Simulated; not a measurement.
# 17O NMR of the central transition in Sr3Zn3TeP2O14

Cell: a Materials Project structure (computed, not necessarily an observed phase).

```cif
data_Sr3Zn3TeP2O14
_symmetry_space_group_name_H-M 'P321'
_symmetry_Int_Tables_number 150
_cell_length_a 8.4192
_cell_length_b 8.4192
_cell_length_c 5.2414
_cell_angle_alpha 90.000
_cell_angle_beta 90.000
_cell_angle_gamma 120.000
loop_
_atom_site_label
_atom_site_type_symbol
_atom_site_symmetry_multiplicity
_atom_site_Wyckoff_symbol
_atom_site_fract_x
_atom_site_fract_y
_atom_site_fract_z
Sr Sr 3 e 0.4298 0.4298 0.0000
Zn Zn 3 f 0.7615 0.7615 0.5000
Te Te 1 a 0.0000 0.0000 0.0000
P P 2 d 0.3333 0.6667 0.4543
O10 O 6 g 0.9077 0.7788 0.2095
O16 O 2 d 0.3333 0.6667 0.7486
O18 O 6 g 0.5140 0.6886 0.3369
```

One atom of each set is listed.

All values are calculated (DFT, r2SCAN, plane waves and PAW, scalar-relativistic, 500 eV cutoff, Γ-centred 4×4×5 k-points, Fermi–Dirac smearing 0.02 eV), not measured.

17O has I = 5/2 and Q = -25.58 mb (Pyykkö 2018); at 16.4 T its Larmor frequency is ν₀ = 94.7 MHz. Only the quadrupole interaction is simulated: positions count from each site's isotropic chemical shift, and J coupling is left out, as are shift anisotropy and dipolar coupling, which fast spinning averages.

Q: What does the 17O spectrum (fast magic-angle spinning) show for each site?

A: 

| site | first shell | C_Q (MHz) | η | P_Q (MHz) | δ_QIS (ppm) | breadth (kHz) |
| --- | --- | --- | --- | --- | --- | --- |
| O10 | 1 Zn at 1.92 Å, 1 Te at 1.96 Å, angle 117°; also 1 Sr at 2.50 Å, 1 Zn at 2.89 Å | -6.54 | 0.49 | 6.80 | -30.9 | 6.79 |
| O16 | 1 P at 1.54 Å; also 3 Sr at 2.83 Å | -5.28 | 0.00 | 5.28 | -18.6 | 3.78 |
| O18 | 1 P at 1.56 Å, 1 Zn at 2.04 Å, angle 131°; also 2 Sr at 2.61–3.00 Å | -5.49 | 0.27 | 5.55 | -20.6 | 4.46 |

δ_QIS = −(ν_Q²/30ν₀²)[I(I+1) − 3/4](1 + η²/3) × 10⁶ ppm with ν_Q = 3|C_Q|/[2I(2I−1)]; it falls as 1/B₀² in ppm, and the breadth as 1/B₀ in kHz.

An axis of threefold or higher order runs through O16, so V_zz lies along it and η is zero. At O18 V_zz points along the shorter of its two bonds, to P (within 4°).

At this cell the r2SCAN pressure is -5 GPa, so with r2SCAN the cell would shrink if it were relaxed. The entry's cell may itself be off. The largest force is 0.5 eV/Å, so the atoms aren't at the calculated equilibrium and relaxing them would move these values. Without spin–orbit coupling the gradients at and beside Te can be off by some per cent, at some sites by more.

Hardware: 1 thread of Intel Xeon Platinum 8488C (Sapphire Rapids) (x86_64; 64 cores open to the job, memory cap 2.5 GiB, no GPU), a shared host with a load of 0.6 a core. Wall time 2.3 min, CPU time 2.3 min, peak memory 1.5 GiB.
